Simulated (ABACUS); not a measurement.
**RbAu under changes of volume**

One of the cells (34.410 Å³/atom); the others are scaled copies at fixed shape and fractional positions:

```
CELL_PARAMETERS angstrom
4.09800 0.00000 0.00000
0.00000 4.09800 0.00000
0.00000 0.00000 4.09800
ATOMIC_POSITIONS crystal
Au 0.00000 0.00000 0.00000
Rb 0.50000 0.50000 0.50000
```

* Program: ABACUS 3.10.1
* Functional: PBEsol
* Potentials or basis: PseudoDojo NC SR 0.4.1 PBEsol standard
* Cutoff: 1034 eV
* Density cutoff: 4136 eV
* Basis: plane waves
* k mesh: 7 × 7 × 7
* Occupations: fermi-dirac, width 0.05 eV
* Spin: no spin polarisation

| volume (Å³/atom) | energy over the lowest point (meV/atom) | pressure (GPa) | gap on the mesh (eV) |
| --- | --- | --- | --- |
| 32.345 | 0.00 | 0.1 | 1.01 |
| 33.034 | 0.36 | -0.3 | 1.02 |
| 33.722 | 2.06 | -0.6 | 1.04 |
| 34.410 | 4.95 | -0.8 | 1.05 |
| 35.098 | ? | ? | ? |
| 35.786 | 13.72 | -1.3 | 1.08 |
| 36.475 | 19.37 | -1.4 | 1.10 |

**Question.** What does the run at 35.098 Å³/atom give?

**Answer.** Energy over the lowest point 8.88 meV/atom; pressure -1.1 GPa; gap on the mesh 1.07 eV.

Worked out: A Birch-Murnaghan fit of order 3 (a polynomial in V^(-2/3)) to the other rows has its minimum at 32.52 Å³/atom with B0 = V·E''(V) = 16.3 GPa and B' = 5.1. It gives 8.88 meV/atom at 35.098 Å³/atom, against the run's 8.88, and -dE/dV = -1.0 GPa, against -1.1. A straight line through the other rows of the gap, of slope 0.745 eV per unit of ln V, gives 1.07 eV, against the run's 1.07.

Energies are extrapolated to zero smearing.

Caveats: spin-orbit coupling is left out, which moves the levels of the heavy elements; an odd mesh through Γ misses points on the zone boundary, where band edges often lie.

Run times: 7 timed runs behind this (PBEsol equation of state; inputs of 2 atoms) took 4.5 to 4.8 s of wall time each (median 4.6 s), on 4 MPI ranks of Intel Xeon 6975P-C (Granite Rapids). Launch command: `OMP_NUM_THREADS=1 mpirun -np 4 abacus > log`. The hosts were shared with other jobs.
